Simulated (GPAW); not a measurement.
Write an ASE script for GPAW 26.7.0 that does the following.

```
Task                : band structure
Functional          : PBEsol
Potentials or basis : PAW data sets generated in the run's folder for this functional
Cutoff              : 800 eV
Basis               : pw
k mesh              : 7 × 7 × 5
Occupations         : fermi-dirac, width 0.05 eV
Spin                : no spin polarisation
Maxiter             : 150
Band path           : GXMGZRAZ,XR,MA
Band points         : 60
```

The system is Ta2CN.

```
CELL_PARAMETERS angstrom
3.14677 0.00000 0.00000
0.00000 3.14677 0.00000
0.00000 0.00000 4.45770
ATOMIC_POSITIONS crystal
Ta 0.50000 0.50000 0.50000
Ta 0.00000 0.00000 0.00000
N 0.50000 0.50000 0.00000
C 0.00000 0.00000 0.50000
```

The cell comes from a database or a generator and needn't be the stable form of this composition.

One way to write it, as run:

run.py

```python
from ase import Atoms
from ase.dft.bandgap import bandgap
from ase.io import write
from ase.units import GPa
from gpaw import GPAW, PW, setup_paths

setup_paths.insert(0, '.')

atoms = Atoms(['Ta', 'Ta', 'N', 'C'],
              cell=[[3.146767, 0.0, 0.0],
                    [0.0, 3.146767, 0.0],
                    [0.0, 0.0, 4.4577]],
              scaled_positions=[[0.5, 0.5, 0.5],
                                [0.0, 0.0, 0.0],
                                [0.5, 0.5, 0.0],
                                [0.0, 0.0, 0.5]],
              pbc=True)

calc = GPAW(mode=PW(800),
            xc='PBEsol',
            kpts={'size': (7, 7, 5), 'gamma': True},
            occupations={'name': 'fermi-dirac', 'width': 0.05},
            nbands=33,
            convergence={'density': 1e-05, 'energy': 1e-05},
            maxiter=150,
            txt='gpaw.txt')
atoms.calc = calc
energy = atoms.get_potential_energy()
forces = atoms.get_forces()
stress = atoms.get_stress()
calc.write('gs.gpw')
write('result.traj', atoms)
print(f'Energy: {energy:.6f} eV')
print('Forces (eV/A):')
print(forces.round(4))
print('Stress (GPa):', (stress / GPa).round(3))
print('Fermi level:', round(calc.get_fermi_level(), 4), 'eV')
print(f'Gap: {bandgap(calc)[0]:.4f} eV, direct: {bandgap(calc, direct=True)[0]:.4f} eV')

path = atoms.cell.bandpath('GXMGZRAZ,XR,MA', npoints=60, eps=1e-4)
bs_calc = calc.fixed_density(kpts=path, symmetry='off', nbands=47,
                             convergence={'bands': 'CBM+6.0', 'eigenstates': 1e-6}, txt='bands.txt')
bs = bs_calc.band_structure()
bs.write('bs.json')
print(f'Gap on the path: {bandgap(bs_calc)[0]:.4f} eV')
```

Potentials or basis: PAW data sets generated in the run's folder for this functional, pw.

Command:

```bash
$ gpaw-setup -f PBEsol C N Ta
$ OMP_NUM_THREADS=1 python run.py
```

Results of the run:

| Property | Result |
| --- | --- |
| Pressure | -9.8 GPa |
| Band gap along the path | none (metal or under the smearing width) |

Caveat: spin-orbit coupling is left out, which moves the levels of the heavy elements.

Wall time 49 s on 1 thread of AMD EPYC 9R45 96-Core Processor (Zen 5), on a shared host, peak memory 0.39 GiB.
